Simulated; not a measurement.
**Where the states of TlI lie**

```xyz
2
Lattice="4.1980 0.0000 0.0000 0.0000 4.1980 0.0000 0.0000 0.0000 4.1980" Properties=species:S:1:pos:R:3 pbc="T T T"
Tl    0.0000    0.0000    0.0000
I     2.0990    2.0990    2.0990
```

The cell is COD entry 9008795, as deposited and not checked against the literature; nothing was relaxed.

Spin–orbit coupling is left out, though it moves levels of the heavy atoms by tenths of an eV or more.

Theory: DFT, LDA, all-electron LAPW, scalar-relativistic.

Sampling and basis: a Γ-centred 6×6×6 k mesh, Fermi–Dirac smearing of 0.03 eV, basis error target 0.5 meV/atom, no spin polarisation.

(1) Which of the resolved shells contributes most in the top eV of the valence band?

(2) Where is the centre of the filled Tl 5d states between -13 eV and the top of the filled states?

(3) Tabulate the density of states.

Answers

(1) I 5p, with 87 % of all states there; Tl 6s follows with 8 %.

(2) -10.18 eV from the valence-band top.

(3) States per eV and cell, averaged over 0.6 eV, from -11.9 to 5.9 eV, with energies (bin centres) from the valence-band top; empty bins are left out. The partial columns, the largest 3 alone, are projections on Löwdin-orthogonalised atomic shells (those that the program's projection atoms carry: the occupied ones and, for some elements, an empty d or f shell; other empty shells have no column), summed over atoms of an element. Weights on diffuse s and p shells depend on that basis and aren't pure angular character.
```json
{"E (eV)": "-11.7", "total": "2.91", "Tl 5d": "0.14", "I 5p": "0.00", "Tl 6p": "0.28"}
{"E (eV)": "-11.1", "total": "0.43", "Tl 5d": "0.03", "I 5p": "0.00", "Tl 6p": "0.01"}
{"E (eV)": "-10.5", "total": "10.97", "Tl 5d": "10.93", "I 5p": "0.02", "Tl 6p": "0.01"}
{"E (eV)": "-9.9", "total": "5.69", "Tl 5d": "5.52", "I 5p": "0.01", "Tl 6p": "0.01"}
{"E (eV)": "-5.7", "total": "0.28", "Tl 5d": "0.00", "I 5p": "0.07", "Tl 6p": "0.01"}
{"E (eV)": "-5.1", "total": "2.18", "Tl 5d": "0.00", "I 5p": "0.38", "Tl 6p": "0.13"}
{"E (eV)": "-4.5", "total": "0.73", "Tl 5d": "0.00", "I 5p": "0.08", "Tl 6p": "0.05"}
{"E (eV)": "-3.9", "total": "0.14", "Tl 5d": "0.00", "I 5p": "0.01", "Tl 6p": "0.01"}
{"E (eV)": "-2.7", "total": "0.44", "Tl 5d": "0.00", "I 5p": "0.31", "Tl 6p": "0.12"}
{"E (eV)": "-2.1", "total": "2.42", "Tl 5d": "0.01", "I 5p": "1.79", "Tl 6p": "0.49"}
{"E (eV)": "-1.5", "total": "2.38", "Tl 5d": "0.01", "I 5p": "1.82", "Tl 6p": "0.32"}
{"E (eV)": "-0.9", "total": "2.92", "Tl 5d": "0.01", "I 5p": "2.50", "Tl 6p": "0.20"}
{"E (eV)": "-0.3", "total": "1.84", "Tl 5d": "0.00", "I 5p": "1.60", "Tl 6p": "0.04"}
{"E (eV)": "1.5", "total": "0.02", "Tl 5d": "0.00", "I 5p": "0.00", "Tl 6p": "0.02"}
{"E (eV)": "2.1", "total": "0.37", "Tl 5d": "0.00", "I 5p": "0.03", "Tl 6p": "0.32"}
{"E (eV)": "2.7", "total": "1.20", "Tl 5d": "0.00", "I 5p": "0.15", "Tl 6p": "0.93"}
{"E (eV)": "3.3", "total": "2.23", "Tl 5d": "0.00", "I 5p": "0.34", "Tl 6p": "1.65"}
{"E (eV)": "3.9", "total": "1.56", "Tl 5d": "0.00", "I 5p": "0.25", "Tl 6p": "1.16"}
{"E (eV)": "4.5", "total": "1.58", "Tl 5d": "0.00", "I 5p": "0.24", "Tl 6p": "1.21"}
{"E (eV)": "5.1", "total": "2.64", "Tl 5d": "0.00", "I 5p": "0.24", "Tl 6p": "2.20"}
{"E (eV)": "5.7", "total": "0.42", "Tl 5d": "0.00", "I 5p": "0.04", "Tl 6p": "0.31"}
```

Cost: the run behind this (2 atoms in its input) took 29 s on one thread of Arm Neoverse V2, with a peak memory of 0.29 GiB. Command: `dft run input.yaml --threads 1 --pin off --max-ram 3072MiB --backend cpu --events-out ev --progress --plain --runs-dir out`. The host was shared, so the time is rough. The program was a development build.
